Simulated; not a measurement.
**Stress against strain in Li**

```yaml
crystal:
  lattice:
    - [3.11100, 0.00000, 0.00000]
    - [-1.55550, 2.69421, 0.00000]
    - [0.00000, 0.00000, 5.09300]
  atoms:
    - { symbol: Li, position: [0.33333, 0.66667, 0.25000] }
    - { symbol: Li, position: [0.66667, 0.33333, 0.75000] }
```

Atoms are numbered in the order listed.

The conventional cell has a = 3.111 Å, b = 3.111 Å, c = 5.093 Å, α = 90.00°, β = 90.00°, γ = 120.00°. Li (atom 1) is surrounded by 12 Li at 3.11 to 3.12 Å.

The structure is an experimental refinement, used without relaxation.

Method: DFT, PBE, all-electron LAPW, scalar-relativistic.

The runs use a Γ-centred 15×15×8 k mesh, Fermi–Dirac smearing of 0.08 eV, basis error target 0.5 meV/atom, no spin polarisation.

The strain is applied along the Cartesian axes of the cell as listed (the other components stay zero). Fractional coordinates are held (clamped ions).

σ is the change of stress from the unstrained cell, whose pressure is -0.67 GPa (positive in compression); in σ tension is positive, so slopes are stress–strain coefficients at that pressure. In a metal the k mesh adds noise.

Only quantities that a quadratic follows smoothly over the whole series are listed; rougher ones are left out.

```tsv
εzz	σzz (GPa)	σxx (GPa)
-0.0300	-0.73	-0.19
-0.0200	-0.49	-0.12
0.0000	0.00	0.00
0.0100	0.25	0.05
0.0200	0.49	0.09
0.0300	0.73	0.12
```

Task: Fit the series and read off the stiffness at zero strain.

Result: Least-squares fits y = p0 + p1 x + p2 x² to the rows give σzz (GPa): p1 = 24.4, p2 = -2.9; σxx (GPa): p1 = 5.2, p2 = -40. So C33 = 24 GPa and C13 = 5 GPa, for these axes.

Task: One run, at εzz = -0.0100, is withheld. Predict its row.

Result: The fits give -0.24, -0.06; the run gave -0.25, -0.06.

Run times: 7 timed runs behind this (inputs of 2 atoms) took 1.7 to 3.4 s of wall time each (median 1.7 s), on one thread of Intel Xeon 6975P-C (Granite Rapids), where recorded. Some hosts were shared with other jobs. The program was a development build.
